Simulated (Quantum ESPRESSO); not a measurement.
The system is TiRh.

```
CELL_PARAMETERS angstrom
3.11520 0.00000 0.00000
0.00000 3.11520 0.00000
0.00000 0.00000 3.11520
ATOMIC_POSITIONS crystal
Rh 0.00000 0.00000 0.00000
Ti 0.50000 0.50000 0.50000
```

The cell comes from a database or a generator and needn't be the stable form of this composition.

```yaml
Program: Quantum ESPRESSO 7.5
Task: phonons
Functional: RPBE
Potentials_or_basis: GBRV 1.5 PBE
Cutoff: 612 eV
Density_cutoff: 4898 eV
k_mesh: 6 × 6 × 6
Occupations: cold, width 0.2 eV
Spin: no spin polarisation
Mixing_beta: 0.5
Most_SCF_iterations: 120
SCF_threshold: 4e-10 Ry
```

The cell and the atoms were relaxed first, to 15.38 Å³/atom (a = 3.133 Å, b = 3.133 Å, c = 3.133 Å, α = 90.00°, β = 90.00°, γ = 90.00°), and the response was taken there.

Which optical modes does the crystal have at the zone centre, and which show in infrared and Raman spectra?

The optical modes are T1u. Infrared active: T1u. None is Raman active.

Optical modes at Γ, degenerate ones joined:
```csv
cm⁻¹,components,symmetry,active in
171,3,T1u,IR
```

Caveat: the k mesh is coarse; the mesh is thin for the phonons of a metal; the potentials were made for another functional, which shifts forces and pressure.

Time and hardware: the RPBE phonon run behind this took 3.3 min (wall time) on one thread of Arm Neoverse V1. The host was shared, so the time is rough.
